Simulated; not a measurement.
NbRu: the effect of functional

Crystal: NbRu.

```
Ru Nb
1.0
     3.00000    0.00000    0.00000
     0.00000    3.00000    0.00000
     0.00000    0.00000    3.38000
Ru Nb
1 1
Direct
  0.50000 0.50000 0.50000
  0.00000 0.00000 0.00000
```

Alike in all runs:

| Item | Value |
| --- | --- |
| Program | unnamed code |
| Task | equation of state |
| Potentials or basis | built-in PAW |
| k mesh | 9 × 9 × 8 |
| Occupations | fermi-dirac, width 0.05 eV |
| Spin | no spin polarisation |

Q: One run gave: V0 of scaled cells 15.19 Å³/atom; B0 266 GPa. Which functional did it use?
A. LDA
B. PBEsol
C. r2SCAN

A: A.

| functional | cutoff | V0 of scaled cells (Å³/atom) | B0 (GPa) |
| --- | --- | --- | --- |
| PBEsol | 420 eV | 15.48 | 253 |
| LDA | 420 eV | 15.19 | 266 |
| r2SCAN | 500 eV | 15.78 | 247 |

Caveats: the cell was scaled at fixed shape and fractional positions, which overstates the stiffness of a crystal with free parameters, most of all of layers and chains; the PAW data sets come from PBE, with cores solved anew for the run's functional, which leaves a small shift of forces and pressure.

Not every run made on this cell is shown here.

Wall-clock times with 2 atoms in the input: LDA equation of state, 11 s on 2 threads of Intel Xeon at 2.7 GHz; PBEsol equation of state, 13 s on 2 threads of Intel Xeon at 2.7 GHz; r2SCAN equation of state, 32 s on 2 threads of AMD EPYC 7R43 (Zen 3). This isn't a like-for-like benchmark. The hosts were shared with other jobs. The program was a development build.
